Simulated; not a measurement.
# YTl: a run for elastic constants

The task is a run for elastic constants on YTl. The structure is shown as the input types it.

Computed with an electronic-structure code (DFT, r2SCAN, PAW with the program's default frozen-core files, scalar-relativistic; elastic constants from stresses of strained cells, unless a step's input says otherwise).

## 1. The structure to begin with

The structure is cubic, space group Pm-3m (No. 221). Conventional cell: a = 3.782 Å, b = 3.782 Å, c = 3.782 Å, α = 90.00°, β = 90.00°, γ = 90.00°. Y (site symmetry m-3m) has 8 Tl at 3.28 Å as nearest neighbours. Tl (site symmetry m-3m) is surrounded by 8 Y at 3.28 Å.

As a file:

```cif
data_structure
_symmetry_space_group_name_H-M 'Pm-3m'
_symmetry_Int_Tables_number 221
_cell_length_a 3.7821
_cell_length_b 3.7821
_cell_length_c 3.7821
_cell_angle_alpha 90.000
_cell_angle_beta 90.000
_cell_angle_gamma 90.000
_cell_volume 54.10
loop_
_atom_site_label
_atom_site_type_symbol
_atom_site_symmetry_multiplicity
_atom_site_Wyckoff_symbol
_atom_site_fract_x
_atom_site_fract_y
_atom_site_fract_z
_atom_site_occupancy
Y1 Y 1 b 0.50000 0.50000 0.50000 1
Tl1 Tl 1 a 0.00000 0.00000 0.00000 1
```

## 2. The calculation

File input.yaml:

```yaml
crystal:
  lattice:
    - [3.78208188566, 0.0, 0.0]
    - [0.0, 3.78208188566, 0.0]
    - [0.0, 0.0, 3.78208188566]
  atoms:
    - { symbol: "Y", position: [0.5, 0.5, 0.5] }
    - { symbol: Tl, position: [0.0, 0.0, 0.0] }
kpoints:
  mp_grid: { grid: [12, 12, 12] }
scf:
  occupations: { method: gaussian, width: 1.0 }
  max_iter: 50
hamiltonian:
  xc: r2scan
  pseudopotentials: { kind: paw }
elastic:
  mode: relaxed_ion
  stencil: two_point
  amplitude: 0.005
```

Launch:

```sh
dft run input.yaml --threads 1 --pin off --max-ram 2560MiB --backend cpu --events-out ev --progress --plain --runs-dir out
```

What happens when this is run?

The run converged and reported no error. Convergence says nothing about whether the input makes sense.

The suspect setting: scf.occupations.method is gaussian; scf.occupations.width is 1.0. A smearing this wide moves electrons out of filled levels into empty ones.

To check: set scf.occupations.method to fermi_dirac and scf.occupations.width to 0.05.

Timing: of two timed runs behind this (inputs of 2 atoms), the shorter took 2.2 min of wall time and the longer 2.5 min, on one thread of Arm Neoverse V2. Of these: r2SCAN elastic-constant run, 2.2 min. The hosts were shared, so the times are rough. The program was a development build.
